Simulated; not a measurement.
# Band structure of SnP

```xyz
2
Lattice="-1.9155 1.9155 2.9815 1.9155 -1.9155 2.9815 1.9155 1.9155 -2.9815" Properties=species:S:1:pos:R:3 pbc="T T T"
Sn    0.0000    0.0000    0.0000
P     0.0000    0.0000    2.5522
```

Atoms are numbered in the order listed.

The cell is COD entry 4343767, as deposited and not checked against the literature; nothing was relaxed.

No spin–orbit coupling, which matters for the heavy atoms here.

Computed with an electronic-structure code, DFT, PBEsol, all-electron LAPW, scalar-relativistic.

Numerical set-up: a Γ-centred 13×13×13 k mesh, Fermi–Dirac smearing of 0.05 eV, basis error target 0.5 meV/atom, no spin polarisation.

Points in fractions of the reciprocal vectors of this cell: Γ (0, 0, 0), X (0, 0, 0.5), P (0.25, 0.25, 0.25), N (0, 0.5, 0), M (0.5, 0.5, -0.5), S (0.353, 0.647, -0.353), S0 (-0.353, 0.353, 0.353). The path joins them by straight lines in the order Γ–X–P–N–Γ–M–S–S0–Γ; legs that retrace an earlier one aren't tabulated. Energies are in eV from the Fermi level.

Task: Is there a gap?

Result: none: with an odd electron count and no spin polarisation the bands can't all be full, a metal in this set-up (spin order or a larger cell could open a gap).

Task: List the levels between -8 and 2.5 eV at the symmetry points.

Result: 
Γ: -1.81, -1.43 (×2), -1.09
X: -6.05, -5.58, -3.92, -2.95, 1.75
P: -6.57, -5.20 (×2), -0.41
N: -1.93, -0.79, 0.73, 1.82, 2.15
M: -7.25, -3.36, -3.20 (×2)
S: -7.88, -5.30, -2.32, -0.44
S0: -7.88, -5.30, -2.32, -0.44

The run behind this (2 atoms in its input) took 60 s (wall time) on one thread of Intel Xeon Platinum 8488C (Sapphire Rapids), with a peak memory of 0.57 GiB. Command: `dft run input.yaml --threads 1 --pin off --max-ram 3072MiB --backend cpu --events-out ev --progress --plain --runs-dir out`. The host was shared with other jobs. The program was a development build.
